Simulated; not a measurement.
A first try at cell relaxations under several functionals of ZrN, space group Fm-3m, using the Python package of the program (0.2.0).

`lattice_zrn.py`
```python
"""How the lattice of ZrN depends on the functional."""

import dft
import numpy as np

def edges_and_angles(cell):
    cell = np.asarray(cell)
    a, b, c = np.linalg.norm(cell, axis=1)
    cosines = cell[1] @ cell[2] / (b * c), cell[0] @ cell[2] / (a * c), cell[0] @ cell[1] / (a * b)
    return (a, b, c, *np.degrees(np.arccos(cosines)))


def main() -> None:
    system = (
        dft.Lattice.from_parameters(3.252691, 3.252691, 3.252691, alpha=60.0, beta=60.0, gamma=60.0)
        .atom("Zr", (0.5, 0.5, 0.5))
        .atom("N", (0.0, 0.0, 0.0))
    )

    calculation = (
        system
        .scf(tolerance=1e-07)
        .basis(470)
        .occupations(dft.OccupationsMethod.FERMI_DIRAC, width=0.1)
        .kpoints(10, 10, 10)
        .relax(cell=True, max_steps=30)
    )

    levels = [("pbe", "d3bj"), ("r2scan", "d4"), ("revpbe", "d3bj"), ("pbe", "d4")]
    print("level            a       b       c    alpha   beta  gamma  V/atom  steps")
    for name, dispersion in levels:
        seen = []
        run = calculation.functional(name, dispersion=dispersion).session().plan()
        done = run.execute(on_event=lambda e: seen.append(e) if e["event"] == "relax_step" else None)
        cell = done.lattice.cell_ang
        label = name if dispersion == "none" else f"{name}+{dispersion}"
        print("{:13s} {:7.4f} {:7.4f} {:7.4f} {:6.2f} {:6.2f} {:6.2f}".format(label, *edges_and_angles(cell)), f"{abs(np.linalg.det(cell)) / len(done.lattice.sites):7.3f} {len(seen):5d}")


if __name__ == "__main__":
    main()
```

```console
$ python lattice_zrn.py
Traceback (most recent call last):
  File "lattice_zrn.py", line 41, in <module>
    main()
    ~~~~^^
  File "lattice_zrn.py", line 22, in main
    .scf(tolerance=1e-07)
     ^^^
AttributeError: 'Crystal' object has no attribute 'scf'
```

Find the fault and give the corrected script.

The fault: settings are called on the crystal, without .calculation(). The correction:

```diff
--- before
+++ after
@@ -20,3 +20,3 @@
     calculation = (
-        system
+        system.calculation()
         .scf(tolerance=1e-07)
```

After the fix:

Output of `python lattice_zrn.py`:
```text
level            a       b       c    alpha   beta  gamma  V/atom  steps
DeckWarning: relax.cell: scf.convergence.dr2_threshold = 1e-7 eV (the SCF's general default) is looser than the 2e-10 eV advised for a relaxation that steers and ends on the stress (1e-10 eV for each atom of the cell: 2). What an SCF threshold leaves in a [...]
pbe+d3bj       3.2241  3.2241  3.2241  60.00  60.00  60.00  11.849     5
DeckWarning: basis.ecutwfc = 470 eV is below the records' recommended 500 eV, and the density's cutoff is lower with it unless basis.ecutrho_ratio is high enough to keep the records' density cutoff: compare with a run at a higher cutoff
r2scan+d4      3.2365  3.2365  3.2365  60.00  60.00  60.00  11.986     5
revpbe+d3bj    3.2132  3.2132  3.2132  60.00  60.00  60.00  11.729     5
pbe+d4         3.2297  3.2297  3.2297  60.00  60.00  60.00  11.911     5
```
(Warnings from the package without file and line, shortened.)

What to keep in mind:
- The cutoff lies under the one recommended for these potentials in some of the runs.
- The run is spin-unpolarised.
- Forces vanish by symmetry, so the ions can't move, and the end may be a saddle.
- Dispersion corrections can be off by several per cent in the lattices of metals, and by several GPa in the pressure at a fixed cell.
- The mesh is modest for a metal, so energies can be off by several to tens of meV an atom and pressures by half a GPa or more; differences at equal mesh fare better.
- Edges and angles are those of the cell as typed, here a primitive one, not of the conventional cell.
- Of the deposited cell: the entry's cell lengths or inner coordinates differ somewhat from later room-temperature determinations.
- The structure is a deposited one; some such entries were measured under pressure or heat, so a shift against it needn't be the functional's error alone.
- Wall time of the script: 28 s on 1 thread of Arm Neoverse V1, with other jobs on the host, peak memory 0.46 GiB.

(Lines on the test bed's own set-up are left out of the output.)
